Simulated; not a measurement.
**SrZrO3: levels at named points**

Aim: the gap, band edges and levels at named points of SrZrO3.

Program: an electronic-structure code. Level of theory: DFT PBEsol, scalar-relativistic, plane waves, PAW. These are calculated values, not measurements.

That is the level of the relaxation; later steps name their own.

## (1) The structure to begin with

Symmetry: Pm-3m, No. 221, cubic system. The conventional cell has a = 4.089 Å, b = 4.089 Å, c = 4.089 Å, α = 90.00°, β = 90.00°, γ = 90.00°. Sr (site symmetry m-3m) has 12 O at 2.89 Å as nearest neighbours. Zr (site symmetry m-3m) is surrounded by 6 O at 2.04 Å. O (site symmetry 4/mmm) has 2 Zr at 2.04 Å and 4 Sr at 2.89 Å as nearest neighbours.

As a file:

```
Sr Zr O
1.0
     4.08900    0.00000    0.00000
     0.00000    4.08900    0.00000
     0.00000    0.00000    4.08900
Sr Zr O
1 1 3
Direct
  0.00000 0.00000 0.00000
  0.50000 0.50000 0.50000
  0.50000 0.50000 0.00000
  0.00000 0.50000 0.50000
  0.50000 0.00000 0.50000
```

The structure comes from the Crystallography Open Database.

## (2) A first look at the start

Contents of input.yaml:

```yaml
crystal:
  lattice:
    - [4.089, 0.0, 0.0]
    - [0.0, 4.089, 0.0]
    - [0.0, 0.0, 4.089]
  atoms:
    - { symbol: Sr, position: [0.0, 0.0, 0.0] }
    - { symbol: Zr, position: [0.5, 0.5, 0.5] }
    - { symbol: O, position: [0.5, 0.5, 0.0] }
    - { symbol: O, position: [0.0, 0.5, 0.5] }
    - { symbol: O, position: [0.5, 0.0, 0.5] }
basis:
  ecutwfc: 420
kpoints:
  mp_grid: { grid: [4, 4, 4] }
hamiltonian:
  xc: pbesol
scf:
  occupations: { method: gaussian, width: 0.1 }
output:
  forces: true
  stress: true
  eigenvalues: true
```

The run is started by

```
dft run input.yaml --threads 2 --pin off --max-ram 5120MiB --backend cpu --events-out ev --progress --plain --runs-dir out
```

The program printed, cut to the lines that bear on the results:

```text
Warning: RAYON_NUM_THREADS=2 ignored (pool sized by the plan → 2); use --threads N
[...]
Pseudopotentials: kind: paw
Pseudopotential: Sr, paw, valence charge 10, recommended cutoff 420 eV (normal), Sr.paw
Pseudopotential: Zr, paw, valence charge 12, recommended cutoff 420 eV (normal), Zr.paw
Pseudopotential: O, paw, valence charge 6, recommended cutoff 420 eV (normal), O.paw
Functional definition: PBEsol
[...]
Crystal: 5 atoms, lattice volume = 68.368 Å³
Basis set: ecut = 420 eV, 1357 PW (Γ), exchange–correlation on 60×60×60 points (8 copies of the dense FFT grid, shifted against one another)
Bands: 25, of which v1, the nominal top of the filled ones, is band 20 counted from 1 (19 counted from 0)
[...]
SCF converged after 6 iterations
Free energy (F): -9312.262667 eV
[...]
E sigma→0 (E₀):  -9312.262667 eV
Fermi energy:    11.115606 eV
[...]
--- Forces (eV/Å), atoms counted from 1 ---
  atom   1  Sr    -0.00000000    -0.00000000     0.00000000
  atom   2  Zr     0.00000000    -0.00000000    -0.00000000
  atom   3  O      0.00000000    -0.00000000    -0.00000000
  atom   4  O      0.00000000     0.00000000     0.00000000
  atom   5  O      0.00000000    -0.00000000     0.00000000
[...]
--- Stress (GPa, compression-positive) ---
        5.265926       0.000000       0.000000
        0.000000       5.265926       0.000000
        0.000000       0.000000       5.265926
  P = ⅓ Tr σ = 5.2659 GPa (52.659 kbar)
--- Band table (eV; the first three rows and the last of 10) ---
[... band rows left out ...]
[...]
```

Wall time 1.6 s (2 threads of Intel Xeon at 2.70GHz, shared host); peak memory 0.35 GiB.

The probe gives pressure 5.3 GPa, largest force 0.00 eV/Å, gap on this mesh 3.36 eV. The gap decides the next run's mesh: 6×6×6 points and a smearing of 0.02 eV.

## (3) Full relaxation

Changes to input.yaml since step 2:

```diff
@@ -14,3 +14,3 @@
 kpoints:
-  mp_grid: { grid: [4, 4, 4] }
+  mp_grid: { grid: [6, 6, 6] }
 hamiltonian:
@@ -18,3 +18,3 @@
 scf:
-  occupations: { method: gaussian, width: 0.1 }
+  occupations: { method: gaussian, width: 0.02 }
 output:
@@ -23 +23,6 @@
   eigenvalues: true
+relax:
+  adjacent_minimum: "off"
+  f_tol: 0.005
+  max_steps: 80
+  cell: { stress_tol: 0.05 }
```

The run is started by

```
dft run input.yaml --threads 2 --pin off --max-ram 5120MiB --backend cpu --events-out ev --progress --plain --runs-dir out
```

The program printed:

```text
Warning: RAYON_NUM_THREADS=2 ignored (pool sized by the plan → 2); use --threads N
Engine: dft, x86_64-unknown-linux-gnu
[... 5 set-up lines as earlier in the session ...]
  exchange = pbesol_x
  correlation = pbesol_c
Crystal: 5 atoms, lattice volume = 68.368 Å³
Basis set: ecut = 420 eV, 1357 PW (Γ), exchange–correlation on 60×60×60 points (8 copies of the dense FFT grid, shifted against one another)
Bands: 25, of which v1, the nominal top of the filled ones, is band 20 counted from 1 (19 counted from 0)
Symmetry: 48 space group operations
Space group: Pm-3m (ITA 221), of the structure as read, at distance tolerance 4.1e-5 Å
k-points: 20 of 216
Non-local potential: Sr, projectors of the file, l = 0: 3, l = 1: 2, l = 2: 2
Non-local potential: Zr, projectors of the file, l = 0: 3, l = 1: 2, l = 2: 2, l = 3: 2
Non-local potential: O, projectors of the file, l = 0: 2, l = 1: 2, l = 2: 1
PAW form: soft (Blöchl's): semilocal exchange-correlation on the pseudo side does not see the compensation charge
PAW frozen core: Sr, regenerated for the run's functional, and the local potential with it (the file was generated under x = pbe(κ = 0.804, μ = 0.2195149727645171), c = pbe(β = 0.06672455060314922))
PAW frozen core: Zr, regenerated for the run's functional, and the local potential with it (the file was generated under x = pbe(κ = 0.804, μ = 0.2195149727645171), c = pbe(β = 0.06672455060314922))
PAW frozen core: O, regenerated for the run's functional, and the local potential with it (the file was generated under x = pbe(κ = 0.804, μ = 0.2195149727645171), c = pbe(β = 0.06672455060314922))
PAW one-centre angular grid: Sr, 110 points (default); XC on 64 Gauss nodes
PAW one-centre angular grid: Zr, 590 points (default); XC on 64 Gauss nodes
PAW one-centre angular grid: O, 110 points (default); XC on 64 Gauss nodes
Initial density: superposition of atomic densities (neutral atoms: chi_scale 0, normalization atom), corrected by the library's trained network
Initial wavefunctions: pseudopotential atomic-orbital guess
Functional: x = pbesol(κ = 0.804, μ = 0.12345679012345678), c = pbesol(β = 0.046)
SCF iter   1: F=—  HF=-9312.308075 eV  |F-HF|=—  |Δ(HF+E_count)|=         —  Δρ=1.55e-2  dr2=1.38e-1  ethr=1.77e-3  ⟨swp⟩=8.4  Hψ=2806  notcnv=0
preconditioner: auto → Resta (q_TF=auto, 2.495 Å⁻¹)  ε∞=3.7  [insulator: Δε(μ)=3.120 eV  Ē_g=16.314 eV  σ=0.020 eV  W_gap=1.00  n_scr=18 (ndim 8)  ℏωp=26.9 eV  f_vac=0.001  D(μ)=0.00/eV (n_scr^D=0)  ε∞_Penn≈3.7]
SCF iter   2: F=—  HF=-9312.273981 eV  |F-HF|=—  |Δ(HF+E_count)|=   3.41e-2  Δρ=3.79e-3  dr2=5.47e-3  ethr=3.45e-4  ⟨swp⟩=2.2  Hψ=960  notcnv=0  defer=20
SCF iter   3: F=—  HF=-9312.272802 eV  |F-HF|=—  |Δ(HF+E_count)|=   1.18e-3  Δρ=1.16e-3  dr2=7.37e-4  ethr=1.37e-5  ⟨swp⟩=2.0  Hψ=844  notcnv=0  defer=20
SCF iter   4: F=—  HF=-9312.272753 eV  |F-HF|=—  |Δ(HF+E_count)|=   4.90e-5  Δρ=3.17e-4  dr2=3.37e-5  ethr=1.84e-6  ⟨swp⟩=2.5  Hψ=914  notcnv=0  defer=20
SCF iter   5: F=—  HF=-9312.272728 eV  |F-HF|=—  |Δ(HF+E_count)|=   2.53e-5  Δρ=4.65e-5  dr2=7.60e-7  ethr=8.43e-8  ⟨swp⟩=2.0  Hψ=702  notcnv=0  defer=20
SCF iter   6: F=-9312.272729 eV  HF=-9312.272729 eV  |F-HF|=6.10e-8  |Δ(HF+E_count)|=   9.66e-7  Δρ=8.92e-6  dr2=3.52e-8  ethr=2.50e-10  ⟨swp⟩=10.3  Hψ=2478  notcnv=0
SCF 1 converged in 6 iterations: F = -9312.272729 eV  dr2 = 3.52e-8
relax step   1: F+E_penalty+E_count = -9312.27272884 eV  Δ(F+E_penalty+E_count) = +0.000e0 eV  max|allowed force component| = 1.529e-28 eV/Å  Δτ_max = 0.0000 Å  P = +5.244 GPa  Ω = 68.368 Å³  (6 SCF iters, dr2 threshold 1.00e-7 eV, accepted)
Crystal: 5 atoms, lattice volume = 71.093 Å³
Initial density: handed on by an earlier stage of this run
Initial wavefunctions: those handed on with the density
iter 1 solved again at ethr=2.42e-5 eV; its pass at ethr=3.10e-3 eV (dr2=9.70e-3 eV) is discarded
SCF iter   1: F=—  HF=-9312.293774 eV  |F-HF|=—  |Δ(HF+E_count)|=         —  Δρ=4.18e-3  dr2=9.45e-3  ethr=2.42e-5  ⟨swp⟩=1.8  Hψ=2831  notcnv=0
preconditioner: auto → Resta (q_TF=auto, 2.479 Å⁻¹)  ε∞=3.7  [insulator: Δε(μ)=3.293 eV  Ē_g=16.207 eV  σ=0.020 eV  W_gap=1.00  n_scr=18 (ndim 8)  ℏωp=26.4 eV  f_vac=0.003  D(μ)=0.00/eV (n_scr^D=0)  ε∞_Penn≈3.7]
SCF iter   2: F=—  HF=-9312.291247 eV  |F-HF|=—  |Δ(HF+E_count)|=   2.53e-3  Δρ=1.59e-3  dr2=1.69e-3  ethr=2.36e-5  ⟨swp⟩=2.2  Hψ=817  notcnv=0
SCF iter   3: F=—  HF=-9312.290872 eV  |F-HF|=—  |Δ(HF+E_count)|=   3.75e-4  Δρ=7.96e-4  dr2=3.79e-4  ethr=4.23e-6  ⟨swp⟩=2.1  Hψ=766  notcnv=0
SCF iter   4: F=—  HF=-9312.290823 eV  |F-HF|=—  |Δ(HF+E_count)|=   4.87e-5  Δρ=1.72e-4  dr2=1.52e-5  ethr=9.46e-7  ⟨swp⟩=2.0  Hψ=786  notcnv=0
SCF iter   5: F=-9312.290835 eV  HF=-9312.290835 eV  |F-HF|=4.36e-7  |Δ(HF+E_count)|=   1.19e-5  Δρ=2.48e-5  dr2=3.50e-7  ethr=1.25e-9  ⟨swp⟩=5.8  Hψ=2847  notcnv=0
SCF 2 converged in 5 iterations: F = -9312.290835 eV  dr2 = 3.50e-7
relax step   2: F+E_penalty+E_count = -9312.29083539 eV  Δ(F+E_penalty+E_count) = -1.811e-2 eV  max|allowed force component| = 2.793e-29 eV/Å  Δτ_max = 0.0000 Å  P = -1.756 GPa  Ω = 71.093 Å³  energy of the carried Pulay correction = -9.678e-3 eV  (5 SCF iters, dr2 threshold 5.00e-7 eV, accepted)
Crystal: 5 atoms, lattice volume = 70.389 Å³
iter 1 solved again at ethr=1.70e-6 eV; its pass at ethr=3.10e-3 eV (dr2=6.78e-4 eV) is discarded
SCF iter   1: F=—  HF=-9312.297532 eV  |F-HF|=—  |Δ(HF+E_count)|=         —  Δρ=1.02e-3  dr2=5.34e-4  ethr=1.70e-6  ⟨swp⟩=2.0  Hψ=2727  notcnv=0
preconditioner: auto → Resta (q_TF=auto, 2.483 Å⁻¹)  ε∞=3.7  [insulator: Δε(μ)=3.305 eV  Ē_g=16.267 eV  σ=0.020 eV  W_gap=1.00  n_scr=18 (ndim 8)  ℏωp=26.6 eV  f_vac=0.000  D(μ)=0.00/eV (n_scr^D=0)  ε∞_Penn≈3.7]
SCF iter   2: F=—  HF=-9312.297382 eV  |F-HF|=—  |Δ(HF+E_count)|=   1.50e-4  Δρ=3.92e-4  dr2=9.72e-5  ethr=1.34e-6  ⟨swp⟩=2.0  Hψ=715  notcnv=0
SCF iter   3: F=—  HF=-9312.297349 eV  |F-HF|=—  |Δ(HF+E_count)|=   3.28e-5  Δρ=1.96e-4  dr2=2.14e-5  ethr=2.43e-7  ⟨swp⟩=2.6  Hψ=868  notcnv=0
SCF iter   4: F=—  HF=-9312.297346 eV  |F-HF|=—  |Δ(HF+E_count)|=   3.06e-6  Δρ=4.16e-5  dr2=8.33e-7  ethr=5.35e-8  ⟨swp⟩=2.0  Hψ=777  notcnv=0
SCF iter   5: F=-9312.297346 eV  HF=-9312.297346 eV  |F-HF|=2.04e-8  |Δ(HF+E_count)|=   5.56e-7  Δρ=5.86e-6  dr2=1.81e-8  ethr=1.25e-9  ⟨swp⟩=6.0  Hψ=2264  notcnv=0
SCF 3 converged in 5 iterations: F = -9312.297346 eV  dr2 = 1.81e-8
relax step   3: F+E_penalty+E_count = -9312.29734625 eV  Δ(F+E_penalty+E_count) = -6.511e-3 eV  max|allowed force component| = 8.677e-30 eV/Å  Δτ_max = 0.0000 Å  P = -0.073 GPa  Ω = 70.389 Å³  energy of the carried Pulay correction = -7.215e-3 eV  (5 SCF iters, dr2 threshold 5.00e-7 eV, accepted)
Crystal: 5 atoms, lattice volume = 70.359 Å³
iter 1 solved again at ethr=3.70e-9 eV; its pass at ethr=3.10e-3 eV (dr2=1.48e-6 eV) is discarded
SCF iter   1: F=—  HF=-9312.297474 eV  |F-HF|=—  |Δ(HF+E_count)|=         —  Δρ=4.53e-5  dr2=1.18e-6  ethr=3.70e-9  ⟨swp⟩=2.2  Hψ=2656  notcnv=0
preconditioner: auto → Resta (q_TF=auto, 2.483 Å⁻¹)  ε∞=3.7  [insulator: Δε(μ)=3.308 eV  Ē_g=16.267 eV  σ=0.020 eV  W_gap=1.00  n_scr=18 (ndim 8)  ℏωp=26.6 eV  f_vac=0.000  D(μ)=0.00/eV (n_scr^D=0)  ε∞_Penn≈3.7]
SCF iter   2: F=—  HF=-9312.297460 eV  |F-HF|=—  |Δ(HF+E_count)|=   1.39e-5  Δρ=1.84e-5  dr2=2.33e-7  ethr=2.96e-9  ⟨swp⟩=2.0  Hψ=900  notcnv=0
SCF iter   3: F=—  HF=-9312.297460 eV  |F-HF|=—  |Δ(HF+E_count)|=   2.11e-8  Δρ=9.25e-6  dr2=5.68e-8  ethr=5.82e-10  ⟨swp⟩=2.6  Hψ=863  notcnv=0
SCF iter   4: F=-9312.297460 eV  HF=-9312.297460 eV  |F-HF|=2.86e-9  |Δ(HF+E_count)|=   4.10e-9  Δρ=2.39e-6  dr2=3.00e-9  ethr=3.37e-11  ⟨swp⟩=3.0  Hψ=2136  notcnv=0
SCF 4 converged in 4 iterations: F = -9312.297460 eV  dr2 = 3.00e-9
relax step   4: F+E_penalty+E_count = -9312.29746003 eV  Δ(F+E_penalty+E_count) = -1.138e-4 eV  max|allowed force component| = 7.152e-30 eV/Å  Δτ_max = 0.0000 Å  P = +0.001 GPa  Ω = 70.359 Å³  energy of the carried Pulay correction = -7.108e-3 eV  (4 SCF iters, dr2 threshold 1.35e-8 eV, accepted)
Initial wavefunctions: pseudopotential atomic-orbital guess (no wavefunctions were taken with the density)
iter 1 solved again at ethr=1.82e-6 eV; its pass at ethr=3.10e-3 eV (dr2=7.30e-4 eV) is discarded
SCF iter   1: F=—  HF=-9312.306332 eV  |F-HF|=—  |Δ(HF+E_count)|=         —  Δρ=2.90e-4  dr2=8.13e-6  ethr=1.82e-6  ⟨swp⟩=3.0  Hψ=4093  notcnv=0
SCF iter   2: F=—  HF=-9312.306360 eV  |F-HF|=—  |Δ(HF+E_count)|=   2.74e-5  Δρ=1.40e-4  dr2=2.52e-6  ethr=2.03e-8  ⟨swp⟩=2.0  Hψ=872  notcnv=0
SCF iter   3: F=—  HF=-9312.306372 eV  |F-HF|=—  |Δ(HF+E_count)|=   1.24e-5  Δρ=6.30e-5  dr2=3.07e-7  ethr=6.31e-9  ⟨swp⟩=2.0  Hψ=647  notcnv=0
SCF iter   4: F=—  HF=-9312.306374 eV  |F-HF|=—  |Δ(HF+E_count)|=   2.34e-6  Δρ=2.35e-6  dr2=1.20e-9  ethr=7.68e-10  ⟨swp⟩=2.0  Hψ=792  notcnv=0
SCF iter   5: F=-9312.306374 eV  HF=-9312.306374 eV  |F-HF|=2.00e-11  |Δ(HF+E_count)|=   1.14e-9  Δρ=3.53e-7  dr2=3.46e-11  ethr=1.00e-12  ⟨swp⟩=4.0  Hψ=2604  notcnv=0
SCF 5 converged in 5 iterations: F = -9312.306374 eV  dr2 = 3.46e-11
relax step   5: F+E_penalty+E_count = -9312.30637443 eV  Δ(F+E_penalty+E_count) = -8.914e-3 eV  max|allowed force component| = 5.308e-30 eV/Å  Δτ_max = 0.0000 Å  P = +0.191 GPa  Ω = 70.359 Å³  stress off target by 1.91e-1 GPa  SCF on the basis re-selected at this cell (its energy is not comparable with the rows above)  (5 SCF iters)
basis re-selected at this cell: Δ(F+E_penalty+E_count) = -8.914e-3 eV, ΔP = +0.190 GPa vs the last step (what re-selecting the basis moved, of the pressure what is left beyond the Pulay correction that the steps carried, after the strain that the cell walked since its last selection, with what the two solves' SCF thresholds leave and, on support functions, any second-order correction that the steps lacked; it is no measure of the basis error at this ecutwfc). This SCF's stress stands 1.91e-1 GPa from its target on what of the cell is left free (relax.cell.stress_tol is 5.00e-2 GPa) and its largest allowed force component is 5.31e-30 eV/Å (relax.f_tol is 5.00e-3 eV/Å): not within both, so this SCF does not close the relaxation
Crystal: 5 atoms, lattice volume = 70.437 Å³
iter 1 solved again at ethr=2.29e-8 eV; its pass at ethr=3.10e-3 eV (dr2=9.18e-6 eV) is discarded
SCF iter   1: F=—  HF=-9312.306168 eV  |F-HF|=—  |Δ(HF+E_count)|=         —  Δρ=1.15e-4  dr2=6.91e-6  ethr=2.29e-8  ⟨swp⟩=2.0  Hψ=2684  notcnv=0
preconditioner: auto → Resta (q_TF=auto, 2.483 Å⁻¹)  ε∞=3.7  [insulator: Δε(μ)=3.306 eV  Ē_g=16.261 eV  σ=0.020 eV  W_gap=1.00  n_scr=18 (ndim 8)  ℏωp=26.5 eV  f_vac=0.000  D(μ)=0.00/eV (n_scr^D=0)  ε∞_Penn≈3.7]
SCF iter   2: F=—  HF=-9312.306158 eV  |F-HF|=—  |Δ(HF+E_count)|=   9.97e-6  Δρ=4.35e-5  dr2=1.27e-6  ethr=1.73e-8  ⟨swp⟩=2.0  Hψ=801  notcnv=0
SCF iter   3: F=—  HF=-9312.306157 eV  |F-HF|=—  |Δ(HF+E_count)|=   2.91e-7  Δρ=2.18e-5  dr2=2.77e-7  ethr=3.17e-9  ⟨swp⟩=2.5  Hψ=852  notcnv=0
SCF iter   4: F=-9312.306157 eV  HF=-9312.306157 eV  |F-HF|=7.63e-9  |Δ(HF+E_count)|=   3.15e-8  Δρ=4.81e-6  dr2=1.17e-8  ethr=2.28e-10  ⟨swp⟩=5.2  Hψ=1963  notcnv=0
SCF 6 converged in 4 iterations: F = -9312.306157 eV  dr2 = 1.17e-8
relax step   6: F+E_penalty+E_count = -9312.30615742 eV  Δ(F+E_penalty+E_count) = +2.170e-4 eV  max|allowed force component| = 3.892e-29 eV/Å  Δτ_max = 0.0000 Å  P = +0.006 GPa  Ω = 70.437 Å³  energy of the carried Pulay correction = -2.647e-4 eV  (4 SCF iters, dr2 threshold 9.12e-8 eV, accepted)
iter 1 solved again at ethr=1.66e-6 eV; its pass at ethr=3.10e-3 eV (dr2=6.65e-4 eV) is discarded
SCF iter   1: F=—  HF=-9312.306342 eV  |F-HF|=—  |Δ(HF+E_count)|=         —  Δρ=1.09e-5  dr2=2.89e-8  ethr=1.66e-6  ⟨swp⟩=3.0  Hψ=4089  notcnv=0
eigensolver tolerance schedule: the retry pair's looser diagonalisation over-reported the residual by 23063.01 of it (diagonalisation noise at an unbounded share of the residual, at the tolerance the schedule requests for it); recorded, not acted on — ethr = c·dr2/N_el stays at c = 1.0e-1
preconditioner: auto → Resta (q_TF=auto, 2.483 Å⁻¹)  ε∞=3.7  [insulator: Δε(μ)=3.305 eV  Ē_g=16.261 eV  σ=0.020 eV  W_gap=1.00  n_scr=18 (ndim 8)  ℏωp=26.5 eV  f_vac=0.000  D(μ)=0.00/eV (n_scr^D=0)  ε∞_Penn≈3.7]
SCF iter   2: F=—  HF=-9312.306335 eV  |F-HF|=—  |Δ(HF+E_count)|=   7.62e-6  Δρ=5.76e-6  dr2=7.05e-9  ethr=7.21e-11  ⟨swp⟩=4.0  Hψ=1433  notcnv=0
SCF iter   3: F=—  HF=-9312.306335 eV  |F-HF|=—  |Δ(HF+E_count)|=   5.02e-9  Δρ=2.85e-6  dr2=2.79e-9  ethr=1.76e-11  ⟨swp⟩=2.0  Hψ=661  notcnv=0
SCF iter   4: F=—  HF=-9312.306335 eV  |F-HF|=—  |Δ(HF+E_count)|=   2.38e-9  Δρ=1.45e-6  dr2=1.01e-9  ethr=6.97e-12  ⟨swp⟩=2.0  Hψ=792  notcnv=0
SCF iter   5: F=-9312.306335 eV  HF=-9312.306335 eV  |F-HF|=3.27e-11  |Δ(HF+E_count)|=  1.82e-12  Δρ=3.25e-7  dr2=3.28e-11  ethr=1.00e-12  ⟨swp⟩=3.9  Hψ=2190  notcnv=0
SCF 7 converged in 5 iterations: F = -9312.306335 eV  dr2 = 3.28e-11
relax step   7: F+E_penalty+E_count = -9312.30633482 eV  Δ(F+E_penalty+E_count) = -1.774e-4 eV  max|allowed force component| = 5.890e-29 eV/Å  Δτ_max = 0.0000 Å  P = +0.008 GPa  Ω = 70.437 Å³  stress off target by 8.27e-3 GPa  SCF on the basis re-selected at this cell (its energy is not comparable with the rows above)  (5 SCF iters)
basis re-selected at this cell: Δ(F+E_penalty+E_count) = -1.774e-4 eV, ΔP = +0.003 GPa vs the last step (what re-selecting the basis moved, of the pressure what is left beyond the Pulay correction that the steps carried, after the strain that the cell walked since its last selection, with what the two solves' SCF thresholds leave and, on support functions, any second-order correction that the steps lacked; it is no measure of the basis error at this ecutwfc). This SCF's stress stands 8.27e-3 GPa from its target on what of the cell is left free (relax.cell.stress_tol is 5.00e-2 GPa) and its largest allowed force component is 5.89e-29 eV/Å (relax.f_tol is 5.00e-3 eV/Å): within both
SCF converged after 5 iterations
Free energy (F): -9312.306335 eV
Harris-Foulkes:  -9312.306335 eV  (|F-HF|=3.27e-11)
Internal energy: -9312.306335 eV  (E = F + TS)
E sigma→0 (E₀):  -9312.306335 eV
Fermi energy:    10.701960 eV
--- Per-component energies (eV) ---
  E_band       = -169.432359
  E_kinetic    = 1107.591464
  E_local      = -2276.867219  (includes V_loc(G=0)·N_el)
  E_nonlocal   = 424.532599
  E_hartree    = 720.300468
  E_xc         = -554.344662
  E_vxc        = -637.109616  (∫ρ·V_xc dr)
  E_paw        = -6000.040617  (= ΣΔE_a)
  E_vpaw       = -228.188116  (= ΣTr[D̂ρ^β])
  E_aug_tail   = 0.007451  (compensation charges beyond the density's cutoff)
  E_ewald      = -2733.891750
  E_core_change = 0.405932  (= ΣΔE_core)
  E_smearing   = -0.000000  (= −TS)
  E_closure    = 0.000000  (closes the sum)
  Σ components = -9312.306335   (vs F -9312.306335, Δ=0.00e0)
--- Forces (eV/Å), atoms counted from 1 ---
  atom   1  Sr    -0.00000000     0.00000000     0.00000000
  atom   2  Zr     0.00000000    -0.00000000     0.00000000
  atom   3  O      0.00000000    -0.00000000    -0.00000000
  atom   4  O     -0.00000000     0.00000000     0.00000000
  atom   5  O     -0.00000000    -0.00000000     0.00000000
  max |Σ_I F_I| component: 8.41e-29 eV/Å
--- Stress (GPa, compression-positive) ---
        0.008271      -0.000000      -0.000000
       -0.000000       0.008271       0.000000
       -0.000000       0.000000       0.008271
  P = ⅓ Tr σ = 0.0083 GPa (0.083 kbar)
--- Band table (eV; the first three rows and the last of 20) ---
  k-point 0: bands = ["-37.5914", "-24.1847", "-15.8630", "-15.8630", "-15.8630", "-7.4891", "-7.0843", "-7.0843", "-6.1587", "-6.1587", "-6.1587", "7.2421", "7.2421", "7.2421", "8.0167", "8.0167", "8.0167", "8.7819", "8.7819", "8.7819", "12.3546", "12.3546", "12.3546", "13.5632", "13.9714"]
  k-point 1: bands = ["-37.5904", "-24.1826", "-15.9428", "-15.8607", "-15.8607", "-7.5468", "-7.0780", "-6.8835", "-6.1547", "-6.1547", "-6.0057", "6.9011", "7.1745", "7.1745", "7.7581", "7.7581", "7.8312", "7.9659", "8.7209", "8.7209", "12.4515", "12.9813", "12.9813", "14.1204", "14.3611"]
  k-point 2: bands = ["-37.5883", "-24.1785", "-16.0940", "-15.8561", "-15.8561", "-7.7395", "-7.0655", "-6.2990", "-6.1468", "-6.1468", "-5.7671", "5.8520", "7.0313", "7.0313", "7.0698", "7.3341", "7.3341", "7.5046", "8.6596", "8.6596", "12.6731", "14.2451", "14.2451", "14.9816", "15.1761"]
  k-point 19: bands = ["-37.5793", "-24.1580", "-16.1515", "-16.1515", "-16.1515", "-6.3152", "-6.3152", "-6.3152", "-5.9472", "-5.9472", "-5.9472", "5.1267", "5.1267", "5.5142", "5.5388", "5.5388", "5.5388", "9.0493", "9.0493", "9.0493", "15.1648", "15.1648", "15.1648", "16.4139", "16.4139"]
--- Relaxed structure (5 steps of the walk, 5 accepted, 2 SCFs on fresh bases) ---
  F+E_penalty+E_count = -9312.30633482 eV   max|allowed force component| = 5.890e-29 eV/Å   (the final SCF, on the basis selected at the relaxed cell)
  cell:  # Å, volume = 70.4368 Å³
    - [4.129839906242507, -7.222237291452134e-35, 1.8858064038791684e-34]
    - [-4.574083617919684e-34, 4.129839906242507, -1.2839532962581572e-34]
    - [4.453712996395482e-34, -1.2839532962581572e-34, 4.129839906242507]
  atoms:
    - { symbol: Sr, position: [-3.5168199848480034e-34, -1.5072085649400587e-34, 5.024028549802837e-35] }
    - { symbol: Zr, position: [0.5000000000000001, 0.5000000000000001, 0.5000000000000001] }
    - { symbol: O, position: [0.5000000000000001, 0.5000000000000001, -1.256007137446291e-35] }
    - { symbol: O, position: [4.647226408564295e-34, 0.5000000000000001, 0.5000000000000001] }
    - { symbol: O, position: [0.5000000000000001, 3.7680214123517075e-35, 0.5000000000000001] }
```

It took 13 s on 2 threads of Intel Xeon at 2.70GHz, shared host; peak memory 0.4 GiB.

Step by step:

```csv
step,E - E(step 1) (eV/cell),largest force component (eV/Å),pressure (GPa),volume (Å³)
1,0.0000,0.0000,5.24,68.37
2,-0.0181,0.0000,-1.76,71.09
3,-0.0246,0.0000,-0.07,70.39
4,-0.0247,0.0000,0.00,70.36
5,-0.0336,0.0000,0.19,70.36
6,-0.0334,0.0000,0.01,70.44
7,-0.0336,0.0000,0.01,70.44
```

Step 1 is the start. Steps 5, 7 each repeat the geometry before them on a plane-wave basis chosen anew, so the energy can jump there without any move.

|  | before | after | change |
| --- | --- | --- | --- |
| a (Å) | 4.089 | 4.130 | +1.0 % |
| b (Å) | 4.089 | 4.130 | +1.0 % |
| c (Å) | 4.089 | 4.130 | +1.0 % |
| volume (Å³/atom) | 13.67 | 14.09 | +3.0 % |
| shortest distance (Å) | 2.045 | 2.065 | +1.0 % |
| space group (0.01 Å) | Pm-3m | Pm-3m | same |

Forces and stress were held to the start's 48 operations: a distortion of lower symmetry was not tested.

[end of part 1 of 2]
